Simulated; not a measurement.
## Cutoff convergence: ErSi2Ni2

System: ErSi$_{2}$Ni$_{2}$, a cell derived from the structure in space group 139 by a strain and random displacements, 5 atoms in the cell.

```
Er Ni Si
1.0
     3.98481    0.01747    0.00702
     0.01747    3.96227   -0.00629
    -1.99264   -1.99748    4.75593
Er Ni Si
1 2 2
Direct
  0.41547 0.65120 0.57876
  0.65363 0.39466 0.06398
  0.16048 0.92761 0.06523
  0.77024 0.04027 0.31816
  0.04380 0.29278 0.83246
```

These are results of r²SCAN, plane waves, PAW datasets (generated soft set 1) in a development build, not measurements.

k-mesh 3×3×3 Γ-centred; Fermi–Dirac smearing of 0.15 eV; no spin polarisation; no spin–orbit coupling.

Cutoffs run: 300, 325, 350, 375, 400, 425, 450, 500, 560, 640, 750 eV. At 750 eV the pressure at a fixed basis is -1.56 GPa and the rms force 0.692 eV/Å.

Problem. From which of these cutoffs on do the forces lie within 5 meV/Å (rms) of the highest one?

Solution. From 375 eV.

Problem. What pressure at a fixed basis does the 300 eV run show?

Solution. -16.18 GPa. An incomplete basis pulls the printed pressure down.

Problem. Give the whole series.

Solution. 
| cutoff (eV) | E − E(top) (meV/atom) | pressure at fixed basis (GPa) | corrected pressure (GPa) | rms force change (meV/Å) |
| --- | --- | --- | --- | --- |
| 300 | 147.8 | -16.18 | -0.88 | 24.4 |
| 325 | 41.8 | -6.23 | -1.32 | 11.5 |
| 350 | 13.3 | -2.83 | -1.49 | 5.9 |
| 375 | 6.5 | -1.83 | -1.54 | 2.2 |
| 400 | 5.0 | -1.66 | -1.55 | 1.3 |
| 425 | 4.1 | -1.67 | -1.56 | 1.0 |
| 450 | 3.1 | -1.68 | -1.55 | 0.7 |
| 500 | 1.5 | -1.63 | -1.55 | 0.5 |
| 560 | 0.7 | -1.59 | -1.55 | 0.4 |
| 640 | 0.3 | -1.57 | -1.56 | 0.2 |
| 750 | 0.0 | -1.56 | -1.56 | 0.0 |

The k-mesh is coarse, so these values belong to this mesh and can lie far from the converged ones. The open f shell is treated without spin here, so this is a model state and not the ground state. With an open f shell the self-consistent state may not be the lowest one.
